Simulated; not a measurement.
The system is TiPt.

```
CELL_PARAMETERS angstrom
3.19200 0.00000 0.00000
0.00000 3.19200 0.00000
0.00000 0.00000 3.19200
ATOMIC_POSITIONS crystal
Pt 0.00000 0.00000 0.00000
Ti 0.50000 0.50000 0.50000
```

```yaml
Program: an electronic-structure code
Task: relaxation of cell and atoms
Functional: PBEsol
Potentials_or_basis: built-in PAW
Cutoff: "420 eV (not typed: the program's choice for these potentials)"
k_mesh: 8 × 8 × 8
Occupations: fermi-dirac, width 0.05 eV
Spin: no spin polarisation
```

At the start: volume 16.26 Å³/atom.

Task: Where does the relaxation end?

Result: It ends after 5 steps and the volume is 15.49 Å³/atom (-4.7 %); space group Pm-3m (No. 221, to 0.05 Å).

Step by step:
```csv
step,energy change (eV),largest force (eV/Å),volume (Å³)
1,0.0000,0.0000,32.52
2,-0.0437,0.0000,31.18
3,-0.0445,0.0000,30.97
4,-0.0445,0.0000,30.98
5,-0.0441,0.0000,30.98
```

Final structure:
```
Pt Ti
1.0
     3.14079    0.00000    0.00000
     0.00000    3.14079    0.00000
     0.00000    0.00000    3.14079
Pt Ti
1 1
Direct
  0.00000 0.00000 0.00000
  0.50000 0.50000 0.50000
```

Caveat: the plane-wave basis is chosen anew once the cell has moved, so the energies of steps on either side of that aren't comparable; the PAW data sets come from PBE, with cores solved anew for the run's functional, which leaves a small shift of forces and pressure.

The PBEsol cell relaxation behind this (2 atoms in its input) took 12 s on 2 threads of Intel Xeon at 2.5 GHz (Skylake/Cascade Lake), with a peak memory of 0.36 GiB. The command was `dft run input.yaml --threads 2 --pin off --max-ram 5632MiB --backend cpu --events-out ev --progress --plain --runs-dir out`. The host was shared, so the time is rough. The program was a development build.
